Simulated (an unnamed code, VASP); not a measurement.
# H4CN2O: VASP beside the unnamed code

Contents of INCAR:

```
SYSTEM = H4CN2O
  ALGO = Normal
  EDIFF = 1E-8
  ENCUT = 520
  GGA = PE
  ISIF = 2
  ISMEAR = -1
  LASPH = .TRUE.
  LCHARG = .FALSE.
  LEFG = .TRUE.
  LREAL = Auto
  LWAVE = .FALSE.
  NBANDS = 38
  NELM = 80
  PREC = Accurate
  SIGMA = 0.02
```

The input KPOINTS:

```
k-points
0
G
  4 4 5
  0 0 0
```

File POSCAR:

```
H4CN2O
1.0
    5.5780000000      0.0000000000      0.0000000000
    0.0000000000      5.5780000000      0.0000000000
    0.0000000000      0.0000000000      4.6860000000
H C N O
8 2 4 2
Direct
    0.2549000000      0.7549000000      0.2851000000
    0.7549000000      0.7451000000      0.7149000000
    0.7451000000      0.2451000000      0.2851000000
    0.2451000000      0.2549000000      0.7149000000
    0.1425000000      0.6425000000      0.9648000000
    0.6425000000      0.8575000000      0.0352000000
    0.8575000000      0.3575000000      0.9648000000
    0.3575000000      0.1425000000      0.0352000000
    0.0000000000      0.5000000000      0.3282400000
    0.5000000000      0.0000000000      0.6717600000
    0.1447700000      0.6447700000      0.1785000000
    0.6447700000      0.8552300000      0.8215000000
    0.8552300000      0.3552300000      0.1785000000
    0.3552300000      0.1447700000      0.8215000000
    0.0000000000      0.5000000000      0.5962300000
    0.5000000000      0.0000000000      0.4037700000
```

Input for the unnamed code:

```yaml
crystal:
  lattice:
    - [5.578, 0.0, 0.0]
    - [0.0, 5.578, 0.0]
    - [0.0, 0.0, 4.686]
  atoms:
    - { symbol: H, position: [0.2549, 0.7549, 0.2851] }
    - { symbol: H, position: [0.7549, 0.7451, 0.7149] }
    - { symbol: H, position: [0.7451, 0.2451, 0.2851] }
    - { symbol: H, position: [0.2451, 0.2549, 0.7149] }
    - { symbol: H, position: [0.1425, 0.6425, 0.9648] }
    - { symbol: H, position: [0.6425, 0.8575, 0.0352] }
    - { symbol: H, position: [0.8575, 0.3575, 0.9648] }
    - { symbol: H, position: [0.3575, 0.1425, 0.0352] }
    - { symbol: C, position: [0.0, 0.5, 0.32824] }
    - { symbol: C, position: [0.5, 0.0, 0.67176] }
    - { symbol: "N", position: [0.14477, 0.64477, 0.1785] }
    - { symbol: "N", position: [0.64477, 0.85523, 0.8215] }
    - { symbol: "N", position: [0.85523, 0.35523, 0.1785] }
    - { symbol: "N", position: [0.35523, 0.14477, 0.8215] }
    - { symbol: O, position: [0.0, 0.5, 0.59623] }
    - { symbol: O, position: [0.5, 0.0, 0.40377] }
kpoints:
  mp_grid: { grid: [4, 4, 5] }
scf:
  occupations: { method: fermi_dirac, width: 0.02 }
hamiltonian:
  xc: pbe
  pseudopotentials: { kind: paw }
output:
  forces: true
  stress: true
  populations: true
  efg:
    quadrupole_moments_barn: { H: 0.00285783, "N": 0.02044, O: -0.02558 }
    contact_densities: true
  write_density: true
  write_potential: true
  elf: true
  volumetric_format: npy
```

Alike in both runs: task electric field gradients; functional PBE; k mesh 4 × 4 × 5; occupations fermi-dirac, width 0.02 eV; no spin polarisation.

|  | VASP | unnamed code |
| --- | --- | --- |
| version | VASP 6.6.1 | unnamed code |
| potentials or method | VASP PAW PBE potentials, release 64 (H, C, N, O) | plane-wave PAW, scalar-relativistic |
| plane-wave cutoff (eV) | 520 | 420 |
| valence electrons in the cell | 48 | 48 |

```csv
,VASP,unnamed code,unnamed code less VASP
gap on the k mesh at the Fermi level (eV),5.18,5.18,-0.007
pressure (GPa),5.4,5.3,-0.07
largest component of the traceless stress (GPa),3.25,2.67,-0.584
rms of the force components (eV/Å),0.429,0.382,-0.0478
Vzz of the field gradient on the site that differs most (V/Å²),34.9,24.8,-10.05
```

Atom by atom the forces differ by 0.098 eV/Å (rms over components). The functional is the same, so the differences come from potentials, cutoffs and numerics.

Caveats: the standard files for N, O and F lose accuracy on very short bonds; an odd mesh through Γ misses points on the zone boundary, where band edges often lie; forces of over 1 eV/Å show positions far from the minimum, so gaps and moduli don't describe the material at rest. PBE gaps usually lie below the measured ones, often by a third to a half.

Run times:

- unnamed code: 7.5 s of wall time on 1 thread (processor not recorded), started by `dft run input.yaml --threads 1 --pin off --max-ram 2560MiB --backend cpu --events-out ev --progress --plain --runs-dir out`.

Each run was timed once on a host shared with other jobs, which can slow it. A run may also have computed things that aren't shown. The unnamed code was a development build.
